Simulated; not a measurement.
**Ce, fcc: geometry optimisation**

All numbers below come from DFT, LDA (PW92), plane waves (420 eV) with PAW, scalar-relativistic. The PAW files were generated under PBE, with cores re-solved for the functional.

k-point mesh 9×9×6, Fermi-Dirac smearing 0.05 eV, starting moments 1.00, -1.00 μB. Cell and atoms relax.

Starting structure:

```yaml
crystal:
  lattice:
    - [3.6495195191, 0.0, 0.0]
    - [0.0, 3.6495195191, 0.0]
    - [0.0, 0.0, 5.1612]
  atoms:
    - { symbol: Ce, position: [0.0, 0.0, 0.0], spin: 1.0 }
    - { symbol: Ce, position: [0.5, 0.5, 0.5], spin: -1.0 }
hamiltonian:
  xc: lda
  pseudopotentials:
    kind: paw
    paw:
      Ce: "pseudopotentials/Ce.paw"
basis:
  ecutwfc: 420
  fft_grid_basis: typed
kpoints:
  mp_grid: { grid: [9, 9, 6], shift: [0, 0, 0] }
magnetization:
  spin_polarized: true
scf:
  occupations: { method: fermi_dirac, width: 0.05 }
relax:
  max_steps: 60
  f_tol: 0.01
  cell: {}
```

The pressure at the start is -9.8 GPa. By how much does the volume change?

From 34.37 to 23.03 Å³ per atom, -33.0 %. The final cell has a = 3.165 Å, c = 4.598 Å (c/a = 1.453).

How much energy does the relaxation gain?

481.3 meV per atom.

Which magnetic state does it end in?

non-magnetic.

Semilocal functionals give the collapsed, α-like volume of cerium.

The f occupation was not exhaustively searched.

The run behind this (2 atoms in its input) took 50 s of wall time on 4 threads (processor not recorded). The program was a development build.
